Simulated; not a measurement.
**Mg2Sn: the cell at several levels of theory**

Aim: relax Mg2Sn (antifluorite) with PBE, r2SCAN, PBEsol, LDA and HSE06 and see how far the functionals disagree on the cell.

Program: an electronic-structure code. PAW datasets, plane waves, zero pressure. The values are computed, spin-unpolarised, and not measurements.

## (1) The system as given

It is cubic, Fm-3m (No. 225); conventional cell a = 6.584 Å, 23.79 Å³ an atom. Around Sn lie 8 Mg at 2.85 Å; around Mg lie 4 Sn at 2.85 Å.

As a file:

```
Sn Mg
1.0
     0.00000    3.29224    3.29224
     3.29224    0.00000    3.29224
     3.29224    3.29224    0.00000
Sn Mg
1 2
Direct
  0.00000 0.00000 0.00000
  0.25000 0.25000 0.25000
  0.75000 0.75000 0.75000
```

## (2) Relaxing with PBE

File input.yaml:

```yaml
crystal:
  lattice:
    - [0.0, 3.292235987, 3.292235987]
    - [3.292235987, 0.0, 3.292235987]
    - [3.292235987, 3.292235987, 0.0]
  atoms:
    - { symbol: Sn, position: [0.0, 0.0, 0.0] }
    - { symbol: Mg, position: [0.25, 0.25, 0.25] }
    - { symbol: Mg, position: [0.75, 0.75, 0.75] }
kpoints:
  mp_grid: { grid: [6, 6, 6] }
hamiltonian:
  xc: pbe
scf:
  occupations: { method: fermi_dirac, width: 0.02 }
relax:
  f_tol: 0.005
  cell: {}
```

Command:

```
$ dft run input.yaml --threads 4 --pin off --max-ram 7372MiB --backend cpu --events-out ev --progress --plain --runs-dir out
```

The runs that follow: r2SCAN: cell and atoms; PBEsol: cell and atoms; Relaxing with LDA; Relaxation with HSE06.

Q: Predict the outcome of this session. Wanted: for each run, a; volume; space group; SCF geometries.

The runs gave:

| level | a (Å) | volume (Å³/atom) | space group | SCF geometries |
| --- | --- | --- | --- | --- |
| PBE | 6.815 | 26.372 | Fm-3m | 5 |
| r2SCAN | 6.760 | 25.742 | Fm-3m | 4 |
| PBEsol | 6.746 | 25.585 | Fm-3m | 4 |
| LDA | 6.665 | 24.669 | Fm-3m | 4 |
| HSE06 | 6.763 | 25.776 | Fm-3m | 3 |

From the start to the first minimum the volume moved by +10.9 %. LDA gives the smallest cell and PBE the largest; they differ by 6.9 % in volume, a mean of 2.3 % in length. A measured a is 6.7576 Å (“Control of the Thermoelectric Properties of Mg2Sn Single Crystals via Point-Defect Engineering”, 2020, pmc:7005024); the misses are PBE +0.8 %, r2SCAN +0.0 %, PBEsol -0.2 %, LDA -1.4 %, HSE06 +0.1 %. 2 values of this kind are on record (6.7576 to 6.7625 Å); this one was drawn at random. The calculation is for a static lattice, without the thermal expansion and zero-point motion that a measured cell holds. The meshes differ: PBE 6×6×6, r2SCAN 6×6×6, PBEsol 6×6×6, LDA 6×6×6, HSE06 4×4×4.

**Sources of the measured values.**

Q: What is the lattice constant?
A: Single-crystal X-ray diffraction on melt-grown, Mg-deficient crystals gives 6.7625 ± 0.0002 Å at about 5.6% Mg vacancies and 6.7576 ± 0.0002 Å at about 12% [2]. X-ray diffraction on material formed by magnesiating a Bi–Sn film electrode gives 6.759 Å [1].

Q: Does the spread matter for a comparison?
A: Hardly. The three values lie within 0.005 Å of each other, less than the usual difference between density functionals. The cell shrinks as the argon pressure during growth rises [2], so the less deficient crystal is the nearer match to a stoichiometric cell.

Q: What is the Seebeck coefficient?
A: At 300 K, undoped n-type ingots give −166 μV/K when grown under 0.6 atm of argon and −115 μV/K at the highest pressure, a difference put down to electron concentration [2]. A calculation needs the carrier density of each ingot, not that of an ideal intrinsic crystal.

Q: At what voltage does tin take up magnesium?
A: Bi–Sn film electrodes show a discharge plateau near 0.16 V against Mg²⁺/Mg, assigned to magnesiation of Sn [1]. Measured under current, it should lie somewhat below the equilibrium voltage.

Sources

[1] "Enhancing Magnesium-Ion Storage in a Bi–Sn Anode through Dual-Phase Engineering" (2024, doi:10.1021/acsami.4c11272)
[2] "Control of the Thermoelectric Properties of Mg2Sn Single Crystals via Point-Defect Engineering" (2020, doi:10.1038/s41598-020-58998-1)

From “Control of the Thermoelectric Properties of Mg2Sn Single Crystals via Point-Defect Engineering”, 2020, pmc:7005024, for a bulk crystal of Mg2Sn: lattice constant a 6.7576 ± 0.0002 Å.

Wall times with 3 atoms in the input: LDA relaxation, 1 s; PBEsol relaxation, 1.1 s; PBE relaxation, 1.2 s; r2SCAN relaxation, 2.4 s; HSE06 relaxation, 11 s. They ran on 4 threads of AMD EPYC 9R45 (Zen 5). This isn't a like-for-like benchmark. The hosts were shared, and the program was a development build.
